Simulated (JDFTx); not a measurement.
The system is BaO.

```
Ba O
1.0
     0.00000    2.75000    2.75000
     2.75000    0.00000    2.75000
     2.75000    2.75000    0.00000
Ba O
1 1
Direct
  0.00000 0.00000 0.00000
  0.50000 0.50000 0.50000
```

* Program: JDFTx 1.7.0 (patched build)
* Task: single point
* Functional: PBE
* Potentials or basis: PseudoDojo-SR-PBE-0.5-standard with smoothed tails
* Cutoff: 1143 eV
* Density cutoff: 9143 eV
* k mesh: 8 × 8 × 8
* Occupations: fermi-dirac, width 0.05 eV
* Spin: no spin polarisation

On this cell: pressure 2.8 GPa; largest force zero by symmetry; band gap on the k mesh 1.98 eV, direct.

The same run follows on a disturbed copy (atoms moved at random, drawn with an rms of 0.05 Å):

```
Ba O
1.0
     0.00000    2.75000    2.75000
     2.75000    0.00000    2.75000
     2.75000    2.75000    0.00000
Ba O
1 1
Direct
  0.98774 0.01042 0.00600
  0.50332 0.50623 0.50319
```

Problem. What does the disturbed cell give?

Solution. The energy moves by +0.3 meV/atom; pressure 2.8 GPa; largest force 0.026 eV/Å; band gap on the k mesh 1.99 eV, direct.

Forces in eV/Å, atoms in the order of the input:
```
Ba  -0.010  0.018  0.016
O    0.010 -0.018 -0.016
```

Caveats: the empty levels aren't tightly converged; spin-orbit coupling is left out, which moves the levels of the heavy elements.

A k mesh can miss the band edges.

Of two timed runs behind this (PBE single point; inputs of 2 atoms), the shorter took 5 min of wall time and the longer 44 min, on one thread of Arm Neoverse V1. Launch command: `jdftx -c 1 -i BaO.in -o BaO.out`. The hosts were shared with other jobs, which can slow a run.
